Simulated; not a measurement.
# A run on Ti₆O that went wrong

Someone meant to compute Ti₆O with PBE, plane waves and PAW and wrote this input.

```yaml
crystal:
  lattice:
    - [5.1299998608, 0.0, 0.0]
    - [-2.5649999304, 4.4427102009, 0.0]
    - [0.0, 0.0, 4.74]
  atoms:
    - { symbol: Ti, position: [0.3350895666, 0.0131587041, 0.2434888057] }
    - { symbol: Ti, position: [0.0197028186, 0.3427217505, 0.235388113] }
    - { symbol: Ti, position: [0.6556446777, 0.6787398133, 0.2408996577] }
    - { symbol: Ti, position: [0.0248230176, 0.6781211072, 0.7679864018] }
    - { symbol: Ti, position: [0.6384385842, 0.011066397, 0.7690204267] }
    - { symbol: Ti, position: [0.3405005013, 0.3830108678, 0.7488998647] }
    - { symbol: O, position: [0.0469760478, 0.0362791531, 0.0051688662] }
basis:
  ecutwfc: 420
kpoints:
  mp_grid: { grid: [6, 6, 4] }
hamiltonian:
  xc: pbe
scf:
  occupations: { method: gaussian, width: 0.1 }
output:
  forces: true
  stress: true
  eigenvalues: true
relax:
  adjacent_minimum: "off"
  f_tol: 0.005
  max_steps: 3
  cell: { stress_tol: 0.05 }
```

Command:

```bash
dft run input.yaml --threads 2 --pin off --max-ram 5120MiB --backend cpu --events-out ev --progress --plain --runs-dir out
```

The program printed (HF is the Harris–Foulkes energy, dr2 the density residual in eV):

```text
Space group: P1 (ITA 1), of the structure as read, at distance tolerance 4.8e-5 Å
k-points: 76 of 144 (time reversal used)
Initial density: superposition of atomic densities, corrected by the library's trained network
SCF iter   1: HF=-15567.659440 eV  Δρ=7.17e-3  dr2=4.60e-2
SCF iter   2: HF=-15567.654150 eV  Δρ=3.57e-3  dr2=1.25e-2
SCF iter   3: HF=-15567.653160 eV  Δρ=1.09e-3  dr2=1.78e-3
SCF iter   4: HF=-15567.652942 eV  Δρ=2.98e-4  dr2=1.31e-4
   ...
SCF 1 converged in 7 iterations: F = -15567.652862 eV  dr2 = 8.47e-8
relax step   1: F+E_penalty+E_count = -15567.65286171 eV  Δ(F+E_penalty+E_count) = +0.000e0 eV  max|allowed force component| = 1.799e0 eV/Å  Δτ_max = 0.0000 Å  P = +2.673 GPa  Ω = 108.030 Å³  (7 SCF iters, dr2 threshold 1.00e-7 eV, accepted)
Crystal: 7 atoms, lattice volume = 106.924 Å³
Basis set: ecut = 420 eV, 2087 PW (Γ), exchange–correlation on 72×72×64 points (8 copies of the dense FFT grid, shifted against one another)
Initial density: handed on by an earlier stage of this run
SCF 2 converged in 8 iterations: F = -15568.463522 eV  dr2 = 4.98e-8
relax step   2: F+E_penalty+E_count = -15568.46352230 eV  Δ(F+E_penalty+E_count) = -8.107e-1 eV  max|allowed force component| = 1.237e0 eV/Å  Δτ_max = 0.1949 Å  P = +1.896 GPa  Ω = 106.924 Å³  energy of the carried Pulay correction = +8.705e-4 eV  (8 SCF iters, dr2 threshold 7.00e-7 eV, accepted)
Crystal: 7 atoms, lattice volume = 107.926 Å³
Basis set: ecut = 420 eV, 2093 PW (Γ), exchange–correlation on 72×72×64 points (8 copies of the dense FFT grid, shifted against one another)
SCF iter   9: HF=-15568.634591 eV  Δρ=9.45e-7  dr2=1.71e-9
SCF iter  10: HF=-15568.634591 eV  Δρ=2.37e-7  dr2=7.16e-11
SCF iter  11: F=-15568.634591 eV  HF=-15568.634591 eV  Δρ=6.42e-8  dr2=4.79e-12
SCF 3 converged in 11 iterations: F = -15568.634591 eV  dr2 = 4.79e-12
relax step   3: F+E_penalty+E_count = -15568.63459060 eV  Δ(F+E_penalty+E_count) = -1.711e-1 eV  max|allowed force component| = 2.148e-1 eV/Å  Δτ_max = 0.1225 Å  P = -0.655 GPa  Ω = 107.926 Å³  energy of the carried Pulay correction = +8.117e-5 eV  (11 SCF iters, accepted)
Step failed. What follows is not a result of the run: it is the report of the last solve that finished, which converged after 11 SCF iterations.
Free energy (F): -15568.634591 eV
E sigma→0 (E₀):  -15568.622819 eV
Entropy (-TS):   -0.023543 eV (-3.363 meV/atom)
Fermi energy:    13.563090 eV
--- Forces (eV/Å), atoms counted from 1 ---
  atom   1  Ti    -0.13698031     0.06537388    -0.11383140
  atom   2  Ti    -0.00864412    -0.15703840    -0.17010419
  atom   3  Ti     0.14987588     0.08610909     0.01676891
  atom   4  Ti     0.00659500     0.21479394     0.16956000
  atom   5  Ti     0.16270634    -0.04014877     0.04864124
  atom   6  Ti    -0.14177972    -0.15777945     0.00398394
  atom   7  O     -0.03177221    -0.01130955     0.04498278
--- Stress (GPa, compression-positive) ---
       -1.717052      -0.193390       0.089262
       -0.193389      -1.631148       0.177514
        0.089262       0.177514       1.005001
  P = ⅓ Tr σ = -0.7811 GPa (-7.811 kbar)
```

Problem. Why did this happen?

Solution. The fault is a relaxation cut at too few steps. Forces or stress still stood over their tolerances at the last step allowed. The cure is more steps.

The change to the input:

```diff
 relax:
-  max_steps: 3
+  max_steps: 100
```

The mended run converges, with a pressure of 0.00 GPa, no gap.

Time of the mended run: 5.4 min on 2 threads of Intel(R) Xeon(R) Processor @ 2.50GHz (Skylake/Cascade Lake), on a shared host, peak memory 0.6 GiB.